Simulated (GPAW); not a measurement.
# NiI2 (R-3m) in GPAW: single point with PBEsol

Aim: the single point of NiI2 with PBEsol.

Everything below comes from runs of GPAW 26.7.0. Logs are shortened: lines on timing, memory, paths and dates and some standing lists are left out, and cuts for length are marked. The log counts tension as positive stress, the text compression.

### Step 1. Starting point

It takes space group R-3m (No. 166, trigonal). The conventional cell has a = 3.892 Å, b = 3.892 Å, c = 19.634 Å, α = 90.00°, β = 90.00°, γ = 120.00°. I (site symmetry 3m) is surrounded by 3 Ni at 2.78 Å. Around Ni (site symmetry -3m) lie 6 I at 2.78 Å.

### Step 2. Single point, PBEsol, collinear spin, ferromagnetic start

run.py reads:

```python
from ase import Atoms
from ase.dft.bandgap import bandgap
from ase.io import write
from ase.units import GPa
from gpaw import GPAW, PW, setup_paths

setup_paths.insert(0, '.')

atoms = Atoms(['I', 'I', 'Ni'],
              cell=[[1.946, 1.1235236238, 6.5446666667],
                    [-1.946, 1.1235236238, 6.5446666667],
                    [0.0, -2.2470472477, 6.5446666667]],
              scaled_positions=[[0.75, 0.75, 0.75],
                                [0.25, 0.25, 0.25],
                                [0.0, 0.0, 0.0]],
              pbc=True)
atoms.set_initial_magnetic_moments([0.0, 0.0, 2.0])

calc = GPAW(mode=PW(450),
            xc='PBEsol',
            kpts={'size': (7, 7, 7), 'gamma': True},
            occupations={'name': 'fermi-dirac', 'width': 0.05},
            nbands=28,
            maxiter=120,
            txt='gpaw.txt')
atoms.calc = calc
energy = atoms.get_potential_energy()
forces = atoms.get_forces()
stress = atoms.get_stress()
calc.write('gs.gpw')
write('result.traj', atoms)
print(f'Energy: {energy:.6f} eV')
print('Forces (eV/A):')
print(forces.round(4))
print('Stress (GPa):', (stress / GPa).round(3))
print('Moments:', calc.get_magnetic_moments().round(3))
print('Fermi level:', round(calc.get_fermi_level(), 4), 'eV')
print(f'Gap: {bandgap(calc)[0]:.4f} eV, direct: {bandgap(calc, direct=True)[0]:.4f} eV')
```

Potentials or basis: PAW data sets generated in the run's folder for this functional, pw.

Run with:

```sh
$ gpaw-setup -f PBEsol I Ni
$ OMP_NUM_THREADS=1 python run.py
```

gpaw.txt:

```text
__  _  _
 | _ |_)|_||  |
 |__||  | ||/\| - 26.7.0

Input parameters:
  mode=PW(ecut=450.00000000000006),
  kpts=MonkhorstPack(size=(7, 7, 7), gamma=True),
  maxiter=120,
  nbands=28,
  occupations=Occupations(name='fermi-dirac', width=0.05),
  xc=XC(name='PBEsol')

Diagonalizing LCAO Hamiltonian
Converting LCAO to pw mode

       I

       I

       Ni

Atoms  # Å, Bohr magnetons
|   | symbol |        x |         y |         z |    initial magnetic moments |
|---|--------|----------|-----------|-----------|-----------------------------|
| 0 |      I | 0.000000 | -0.000000 | 14.725500 | ( 0.0000,  0.0000,  0.0000) |
| 1 |      I | 0.000000 | -0.000000 |  4.908500 | ( 0.0000,  0.0000,  0.0000) |
| 2 |     Ni | 0.000000 |  0.000000 |  0.000000 | ( 0.0000,  0.0000,  2.0000) |

Unit cell  # Å
| periodic |         x |         y |        z |  lengths |    angles |
|----------|-----------|-----------|----------|----------|-----------|
|      yes |  1.946000 |  1.123524 | 6.544667 | 6.919674 | 32.666915 |
|      yes | -1.946000 |  1.123524 | 6.544667 | 6.919674 | 32.666915 |
|      yes |  0.000000 | -2.247047 | 6.544667 | 6.919674 | 32.666915 |

Number of symmetries: 12
Symmetry operations  # r_c * U_cc + t_c -> r_c
|    | kind |            matrix            |
|----|------|------------------------------|
|  0 |  E   |  1, 0, 0,  0, 1, 0,  0, 0, 1 |
|  1 |  σ   |  1, 0, 0,  0, 0, 1,  0, 1, 0 |
|  2 |  σ   |  0, 1, 0,  1, 0, 0,  0, 0, 1 |
|  3 |  C3  |  0, 1, 0,  0, 0, 1,  1, 0, 0 |
|  4 |  C3  |  0, 0, 1,  1, 0, 0,  0, 1, 0 |
|  5 |  σ   |  0, 0, 1,  0, 1, 0,  1, 0, 0 |
|  6 |  C2  |  0, 0,-1,  0,-1, 0, -1, 0, 0 |
|  7 |  S6  |  0, 0,-1, -1, 0, 0,  0,-1, 0 |
|  8 |  S6  |  0,-1, 0,  0, 0,-1, -1, 0, 0 |
|  9 |  C2  |  0,-1, 0, -1, 0, 0,  0, 0,-1 |
| 10 |  C2  | -1, 0, 0,  0, 0,-1,  0,-1, 0 |
| 11 |  i   | -1, 0, 0,  0,-1, 0,  0, 0,-1 |

BZ-sampling:
  Number of BZ points: 343
  Number of IBZ points: 44

  Monkhorst-Pack size: [7, 7, 7]
  Monkhorst-Pack shift: [0, 0, 0]

K-points  # in reciprocal-cell coordinates
|     |                                coordinates |     weight |
|-----|--------------------------------------------|------------|
|   0 | (  0.00000000,   0.00000000,   0.00000000) | 0.00291545 |
|   1 | (  0.14285714,   0.00000000,  -0.14285714) | 0.01749271 |
|   2 | (  0.14285714,   0.00000000,   0.00000000) | 0.01749271 |
|   3 | (  0.14285714,   0.14285714,  -0.14285714) | 0.01749271 |
|   4 | (  0.14285714,   0.14285714,   0.00000000) | 0.01749271 |
|   5 | (  0.14285714,   0.14285714,   0.14285714) | 0.00583090 |
|   6 | (  0.28571429,  -0.14285714,  -0.14285714) | 0.01749271 |
|   7 | (  0.28571429,   0.00000000,  -0.28571429) | 0.01749271 |
|   8 | (  0.28571429,   0.00000000,  -0.14285714) | 0.03498542 |
|   9 | (  0.28571429,   0.00000000,   0.00000000) | 0.01749271 |
| ... |                                            |            |
|  43 | (  0.42857143,   0.42857143,   0.42857143) | 0.00583090 |

Plane wave coefficients: 1869
Cutoff: 450.00000000000006 eV

Spin-components: 2 (collinear spins)
Bands:           28
Projectors:      16
Spin-degeneracy: 1
Datatype:        complex128

Parallelization:
  kpt:    1
  domain: 1
  band:   1

Density:
  Valence electrons: 30.0
  Components: 2
  Grid points: [35 35 35]
  Charge: 0.0  # |e|

Potential:
  Grid points: [35 35 35]

species:
  I:
    name:    Iodine
    Z:       53.0
    valence: 7
    core:    46
    charge:  0.0  # [|e|]
    compensation charges:
      type: gauss
      rc: 0.37  # [Å]
      lmax: 2
    cutoffs:
      filter: 2.06  # [Å]
      core: 2.90  # [Å]
    projectors
    | kind |    occ | energy [eV] | rcut [Å] |
    |------|--------|-------------|----------|
    |   5s |  2.000 |     -17.423 |    1.164 |
    |   5p |  5.000 |      -7.100 |    1.164 |
    |    s |        |       9.788 |    1.164 |
    |    p |        |      20.112 |    1.164 |
    |    d |        |       0.000 |    1.164 |

    Using partial waves for I as LCAO basis

  Ni:
    name:    Nickel
    Z:       28.0
    valence: 16
    core:    12
    charge:  0.0  # [|e|]
    compensation charges:
      type: gauss
      rc: 0.36  # [Å]
      lmax: 2
    cutoffs:
      filter: 2.14  # [Å]
      core: 1.98  # [Å]
    projectors
    | kind |    occ | energy [eV] | rcut [Å] |
    |------|--------|-------------|----------|
    |   4s |  2.000 |      -5.661 |    1.164 |
    |   3p |  6.000 |     -71.261 |    1.207 |
    |   4p |  0.000 |      -1.193 |    1.207 |
    |   3d |  8.000 |      -8.901 |    1.138 |
    |    s |        |      21.550 |    1.164 |
    |    d |        |      18.310 |    1.138 |

    Using partial waves for Ni as LCAO basis

Reference energy: -428252.589397  # eV

eigensolver:
  PPCG
  Converge bands: occupied
  niter=2

density mixing:
  MSR1-Mixer
  Pratt-step length: 0.05
  Maximum mixing coefficient: 0.75
  Old densities: 10
  SVD Regularization: 0.005
  Good broyden scale: 1.0
  Trust region scale: 1.0
  Backstep threshold: 4.0
  History deletion threshold: 6.0
  Fourier metric: weight=20.0, sigma=0.015

occupation numbers:
  Fermi-Dirac:
    width: 0.0500  # eV

poisson solver:
  ecut: 3600.0000000000005  # eV

xc functional:
  name: PBEsol with 2 nearest neighbor stencil

convergence criteria:
- Maximum [total energy] change in last 3 cyles: 0.0005 eV / valence electron
- Maximum integral of absolute [dens]ity change: 0.0001 electrons / valence electron
- Maximum integral of absolute [eigenst]ate change: 4e-08 eV^2 / valence electron
maximum number of iterations: 120

SCF iterations
|iter     | |      energy | eigst |  dens |  magmom |
|---------|-|-------------|-------|-------|---------|
|iter:   1| |  -12.673315 | -0.22 |       |  +2.0007|
|iter:   2| |  -11.485929 | -1.92 | -0.83 |  +1.9335|
|iter:   3| |  -11.260773 | -2.21 | -1.00 |  +1.8506|
|iter:   4| |  -11.329464 | -3.15 | -1.32 |  +1.8458|
|iter:   5| |  -11.425084 | -3.20 | -1.34 |  +1.8141|
|iter:   6| |  -11.466557 | -3.16 | -1.68 |  +1.8327|
|iter:   7| |  -11.468707 | -4.57 | -2.34 |  +1.8719|
|iter:   8| |  -11.468977c| -5.08 | -2.59 |  +1.8929|
|iter:   9| |  -11.469251c| -5.46 | -2.88 |  +1.9113|
|iter:  10| |  -11.469335c| -5.96 | -3.33 |  +1.9225|
|iter:  11| |  -11.469325c| -7.58c| -3.89 |  +1.9207|
|iter:  12| |  -11.469325c| -8.26c| -4.31c|  +1.9200|

Converged in 12 steps
Energy contributions relative to reference atoms: (reference = -428252.589397)

Energy contributions:
  Kinetic:          12.258242
  Coulomb:          -9.453638
  Zero:              0.088019
  External:          0.000000
  Xc:              -14.357500
  Entropy:          -0.008896
  Spinorbit:         0.000000
  ----------------------------
  Free energy:     -11.473773
  Extrapolated:    -11.469325

dipole moment: (0.000000, 0.000000, -39.440691)  # |e|*Ang

Total magnetic moment: (0.000000, 0.000000, 1.920018)

Local magnetic moments
|        x |        y |        z |
|----------|----------|----------|
| 0.000000 | 0.000000 | 0.189244 |  # I    0
| 0.000000 | 0.000000 | 0.189244 |  # I    1
| 0.000000 | 0.000000 | 1.249407 |  # Ni   2

Fermi level: 4.788
Eigenvalues  # (at kpt = [0.000, 0.000, 0.000])
| band index |      eig [eV] | occ [0-1] |      eig [eV] | occ [0-1] |
|------------|---------------|-----------|---------------|-----------|
|          0 |       -59.489 |     1.000 |       -57.941 |     1.000 |
|        ... |               |           |               |           |
|          7 |         1.358 |     1.000 |         2.490 |     1.000 |
|          8 |         2.675 |     1.000 |         3.576 |     1.000 |
|          9 |         2.675 |     1.000 |         3.577 |     1.000 |
|         10 |         2.821 |     1.000 |         3.581 |     1.000 |
|         11 |         3.878 |     1.000 |         4.106 |     1.000 |
|         12 |         4.057 |     1.000 |         4.284 |     1.000 |
[... 8 lines left out ...]
|         21 |        13.300 |     0.000 |        13.512 |     0.000 |
|         22 |        13.300 |     0.000 |        13.512 |     0.000 |
|        ... |               |           |               |           |
|         27 |        16.524 |     0.000 |        16.743 |     0.000 |

No gap
No difference between direct/indirect transitions

Forces  # eV/Ang
|       x |        y |        z |
|---------|----------|----------|
| 0.00000 |  0.00000 | -0.99020 |  # I    0
| 0.00000 | -0.00000 |  0.99020 |  # I    1
| 0.00000 |  0.00000 |  0.00000 |  # Ni   2

Stress tensor  # eV/Ang^3
|        x |        y |        z |
|----------|----------|----------|
| 0.015518 | 0.000000 | 0.000000 |
| 0.000000 | 0.015518 | 0.000000 |
| 0.000000 | 0.000000 | 0.030999 |

# Writing to gs.gpw (mode='')
```

It took 2.5 min on 1 thread of Intel Xeon 6975P-C (Granite Rapids), shared host; peak memory 0.31 GiB.

What came out:

| Item | Value |
| --- | --- |
| Free energy | -11.4738 eV |
| Pressure | -3.3 GPa |
| Largest force | 0.990 eV/Å |
| Band gap on the k mesh | none (metal or under the smearing width) |
| Net moment | 1.92 μB per cell |
| Site moments | I +0.19; Ni +1.25 μB |

Forces on the atoms (eV/Å):
```
I    0.000  0.000 -0.990
I    0.000  0.000  0.990
Ni   0.000  0.000  0.000
```

Stress tensor (GPa, compression positive):
```
-2.49  0.00  0.00
 0.00 -2.49  0.00
 0.00  0.00 -4.97
```

Levels at points of the mesh, in eV from the Fermi level:
Spin up:
| k point | band 12 | band 13 | band 14 | band 15 | band 16 | band 17 | band 18 | band 19 | band 20 | band 21 |
| --- | --- | --- | --- | --- | --- | --- | --- | --- | --- | --- |
| (0.00, 0.00, 0.00) | -0.91 | -0.73 | -0.73 | -0.10 | -0.10 | 3.27 | 4.32 | 6.27 | 6.27 | 8.08 |
Spin down:
| k point | band 10 | band 11 | band 12 | band 13 | band 14 | band 15 | band 16 | band 17 | band 18 | band 19 |
| --- | --- | --- | --- | --- | --- | --- | --- | --- | --- | --- |
| (0.00, 0.00, 0.00) | -1.21 | -1.21 | -0.68 | -0.50 | -0.50 | 0.84 | 0.84 | 3.47 | 4.43 | 6.41 |

Caveat: the cutoff is short for stress and forces, so pressures can be off by a GPa or more; the stock nickel data set gives pressures a few GPa off other programs; semilocal functionals often make such compounds metallic where correlation or magnetic order opens a gap, which also shifts bond lengths; the program warned that so skewed a cell can give wrong results.
